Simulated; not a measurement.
Crystal: HfPd.

```
CELL_PARAMETERS angstrom
3.30558 0.00000 0.00000
0.00000 3.30558 0.00000
0.00000 0.00000 3.30558
ATOMIC_POSITIONS crystal
Hf 0.00000 0.00000 0.00000
Pd 0.50000 0.50000 0.50000
```

The cell comes from a database or a generator and needn't be the stable form of this composition.

- Program: an electronic-structure code
- Task: relaxation of cell and atoms
- Functional: BLYP
- Dispersion: D4
- Potentials or basis: built-in PAW
- Cutoff: 420 eV (not typed: the program's choice for these potentials)
- k mesh: 8 × 8 × 8
- Occupations: fermi-dirac, width 0.05 eV
- Spin: no spin polarisation

At the start: volume 18.06 Å³/atom.

**Question.** Where does the relaxation end?

**Answer.** It ends after 4 steps and the volume is 18.55 Å³/atom (+2.7 %); space group Pm-3m (No. 221, to 0.05 Å).

The path:
| step | energy change (eV) | largest force (eV/Å) | volume (Å³) |
| --- | --- | --- | --- |
| 1 | 0.0000 | 0.0000 | 36.12 |
| 2 | -0.0122 | 0.0000 | 37.21 |
| 3 | -0.0124 | 0.0000 | 37.10 |
| 4 | -0.0126 | 0.0000 | 37.10 |

Final structure:
```
Hf Pd
1.0
     3.33516    0.00000    0.00000
     0.00000    3.33516    0.00000
     0.00000    0.00000    3.33516
Hf Pd
1 1
Cartesian
  0.0000 0.0000 0.0000
  1.6676 1.6676 1.6676
```

Caveat: the plane-wave basis is chosen anew once the cell has moved, so the energies of steps on either side of that aren't comparable; pairwise dispersion overbinds metals, which lowers pressure and volume; the PAW data sets come from PBE, with cores solved anew for the run's functional, which leaves a small shift of forces and pressure.

The BLYP+D4 cell relaxation behind this (2 atoms in its input) took 6.7 s (wall time) on 2 threads of Intel Xeon Platinum 8175M (Skylake/Cascade Lake), with a peak memory of 0.39 GiB. The command was `dft run input.yaml --threads 2 --pin off --max-ram 5632MiB --backend cpu --events-out ev --progress --plain --runs-dir out`. The host was shared, and the program was a development build.
